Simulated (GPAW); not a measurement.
Runs of GPAW 26.7.0 on Ni. Symmetry: Fm-3m, No. 225, cubic system. The conventional cell has a = 3.475 Å, b = 3.475 Å, c = 3.475 Å, α = 90.00°, β = 90.00°, γ = 90.00°. Ni (site symmetry m-3m) is surrounded by 12 Ni at 2.46 Å. 

```csv
task,level,potentials or basis,U,cell,k mesh,smearing,band path,band points,eigensolver,optimizer,fmax,gap on the mesh (eV),pressure (GPa),moment (μB),V0 of scaled cells (Å³/atom),B0 (GPa)
band structure,LDA,"the program's PAW data sets (release 1.2.1) made for this functional, pw",-,as given,13 × 13 × 13,fermi-dirac 0.05 eV,"GXWKGLUWLK,UX",80,-,-,-,-,-8.2,0.62,-,-
single point,PBE,"GPAW PAW data sets (gpaw-data 1.2.1), pw",-,as given,13 × 13 × 13,gaussian 0.02 eV,-,-,-,-,-,none,10.5,0.64,-,-
single point,PBE,"GPAW PAW data sets (gpaw-data 1.2.1), pw",-,as given,13 × 13 × 13,gaussian 0.024 eV,-,-,-,-,-,none,10.5,0.64,-,-
band structure,PBEsol+U,"PAW data sets generated in the run's folder for this functional, pw",Ni d U = 8 eV,as given,13 × 13 × 13,fermi-dirac 0.05 eV,"GXWKGLUWLK,UX",80,-,-,-,-,(c),0.92,-,-
single point,PBE,"GPAW PAW data sets (gpaw-data 1.2.1), pw",-,as given,13 × 13 × 13,gaussian 0.025 eV,-,-,-,-,-,none,10.5,0.64,-,-
equation of state,PW91,"PAW data sets generated in the run's folder for this functional, pw",-,as given,11 × 11 × 11,fermi-dirac 0.05 eV,-,-,-,-,-,-,-,-,(a),206
equation of state,LDA,"the program's PAW data sets (release 1.2.1) made for this functional, pw",-,as given,11 × 11 × 11,fermi-dirac 0.05 eV,-,-,-,-,-,-,-,-,10.12,259
band structure,LDA,"the program's PAW data sets (release 1.2.1) made for this functional, pw",-,as given,11 × 11 × 11,fermi-dirac 0.05 eV,"GXWKGLUWLK,UX",80,-,-,-,-,(b),0.57,-,-
equation of state,PBE,"GPAW PAW data sets (gpaw-data 1.2.1), pw",-,as given,13 × 13 × 13,fermi-dirac 0.05 eV,-,-,-,-,-,-,-,-,(d),206
relaxation of cell and atoms,BLYP+D4,"PAW data sets generated in the run's folder for this functional, pw",-,relaxed,13 × 13 × 13,fermi-dirac 0.05 eV,-,-,davidson,BFGS,0.01 eV/Å,none,0.1,0.62,-,-
band structure,BLYP,"PAW data sets generated in the run's folder for this functional, pw",-,as given,13 × 13 × 13,fermi-dirac 0.05 eV,"GXWKGLUWLK,UX",100,davidson,-,-,-,19.4,0.62,-,-
band structure,revPBE,"the program's PAW data sets (release 1.2.1) made for this functional, pw",-,as given,13 × 13 × 13,fermi-dirac 0.05 eV,"GXWKGLUWLK,UX",80,-,-,-,-,15.3,0.63,-,-
```

Alike in all rows: spin collinear, ferromagnetic start; cutoff (eV) 600.

**Question.** Estimate the missing entries.

**Answer.** (a) 10.96; (b) -8.5; (c) 0.4; (d) 10.99.

Caveats: the stock nickel data set gives pressures a few GPa off other programs (some runs); so large a pressure means that the cell lies far from this level's equilibrium, or that cutoff or potentials fall short (some runs); the U is typed as a test and isn't derived for this compound (some runs); each step starts from the last one's moments, so a moment once lost doesn't come back (some runs); the real-space grid changes only in steps as the cell moves (some runs); pairwise dispersion overbinds metals, which lowers pressure and volume (some runs).

A k mesh can miss the band edges.

A gap of «none» marks a metal or a gap under the smearing width.

Not every run made on this cell is shown here.

Time and hardware: 12 timed runs behind this took 16 to 96 s of wall time each (median 27 s), on one thread of various AMD EPYC, Arm Neoverse and Intel Xeon processors. Among them: PBE single point (3 runs), 16 to 17 s each; LDA band structure (2 runs), 25 to 26 s each; BLYP band structure, 27 s; PBEsol+U band structure, 51 s; PBE equation of state, 63 s; PW91 equation of state, 96 s. The times give a sense of scale, and aren't a controlled comparison. The hosts were shared with other jobs, which can slow a run.
